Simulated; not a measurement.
**MoW under changes of volume**

One of the cells (15.831 Å³/atom); the others are scaled copies at fixed shape and fractional positions:

```xyz
2
Lattice="1.5793 -2.2343 0.0000 1.5793 2.2343 0.0000 0.0000 0.0000 4.4866" Properties=species:S:1:pos:R:3 pbc="T T T"
W     1.5793    0.0000    2.2433
Mo    0.0000    0.0000    0.0000
```

The cell comes from a database or a generator and needn't be the stable form of this composition.

| Item | Value |
| --- | --- |
| Program | unnamed code |
| Functional | LDA |
| Potentials or basis | built-in PAW |
| Cutoff | 420 eV (not typed: the program's choice for these potentials) |
| k mesh | 10 × 10 × 6 |
| Occupations | fermi-dirac, width 0.05 eV |
| Spin | no spin polarisation |

```tsv
volume (Å³/atom)	energy over the lowest point (meV/atom)	pressure (GPa)
14.881	8.72	8.0
15.198	0.00	1.0
15.515	4.31	-5.2
15.831	?	?
16.148	46.98	-15.9
16.465	83.11	-20.5
16.781	127.74	-24.5
```

Task: What does the run at 15.831 Å³/atom give?

Result: Energy over the lowest point 20.36 meV/atom; pressure -10.9 GPa.

Worked out: A Birch-Murnaghan fit of order 3 (a polynomial in V^(-2/3)) to the other rows has its minimum at 15.25 Å³/atom with B0 = V·E''(V) = 312 GPa and B' = 4.1 at fixed shape and positions, which overstates the stiffness. It gives 20.33 meV/atom at 15.831 Å³/atom, against the run's 20.36, and -dE/dV = -10.9 GPa, against -10.9.

Energies are extrapolated to zero smearing.

Caveats: the PAW data sets come from PBE, with cores solved anew for the run's functional, which leaves a small shift of forces and pressure.

Time and hardware: 7 timed runs behind this (LDA single point; inputs of 2 atoms) took 3 to 4.7 s of wall time each (median 4.2 s), on one thread of Intel Xeon at 2.3 GHz. Launch command: `dft run input.yaml --threads 1 --pin off --max-ram 3584MiB --backend cpu --events-out ev --progress --plain --runs-dir out`. The hosts were shared with other jobs. The program was a development build.
